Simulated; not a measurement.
The system is SrAs2Pd2.

```xyz
5
Lattice="-2.1990 2.1990 5.1546 2.1990 -2.1990 5.1546 2.1990 2.1990 -5.1546" Properties=species:S:1:pos:R:3 pbc="T T T"
Pd    2.1990    0.0000    2.5773
Pd    0.0000    2.1990    2.5773
Sr    0.0000    0.0000    0.0000
As    0.0000    0.0000    3.8784
As    0.0000    0.0000    6.4307
```

The cell is a database's computed one.

* Program: an electronic-structure code
* Task: relaxation of cell and atoms
* Functional: PBE
* Dispersion: D3(BJ)
* Potentials or basis: built-in PAW
* Cutoff: 420 eV (not typed: the program's choice for these potentials)
* k mesh: 9 × 9 × 9
* Occupations: fermi-dirac, width 0.05 eV
* Spin: no spin polarisation

At the start: volume 19.94 Å³/atom.

Problem. How do energy, volume and symmetry change on relaxing?

Solution. It ends after 5 steps and the volume is 19.45 Å³/atom (-2.4 %); space group I4/mmm (No. 139, to 0.05 Å).

The path:
```
step  energy change (eV)  largest force (eV/Å)  volume (Å³)
   1              0.0000                0.0108        99.70
   2             -0.0160                0.0880        96.86
   3             -0.0169                0.0247        97.29
   4             -0.0170                0.0028        97.27
   5             -0.0164                0.0028        97.27
```

Final structure:
```cif
data_structure
_symmetry_space_group_name_H-M 'P 1'
_symmetry_Int_Tables_number 1
_cell_length_a 5.9767
_cell_length_b 5.9767
_cell_length_c 5.9767
_cell_angle_alpha 137.234
_cell_angle_beta 137.234
_cell_angle_gamma 62.079
_cell_volume 97.27
loop_
_atom_site_label
_atom_site_type_symbol
_atom_site_fract_x
_atom_site_fract_y
_atom_site_fract_z
_atom_site_occupancy
Pd1 Pd 0.25000 0.75000 0.50000 1
Pd2 Pd 0.75000 0.25000 0.50000 1
Sr1 Sr 0.00000 0.00000 0.00000 1
As1 As 0.37747 0.37747 0.00000 1
As2 As 0.62253 0.62253 0.00000 1
```

Caveat: the plane-wave basis is chosen anew once the cell has moved, so the energies of steps on either side of that aren't comparable.

Cost: the PBE+D3(BJ) cell relaxation behind this (5 atoms in its input) took 12 s of wall time on 2 threads of AMD EPYC 9R45 (Zen 5), with a peak memory of 0.68 GiB. Launch command: `dft run input.yaml --threads 2 --pin off --max-ram 5632MiB --backend cpu --events-out ev --progress --plain --runs-dir out`. The host was shared with other jobs. The program was a development build.
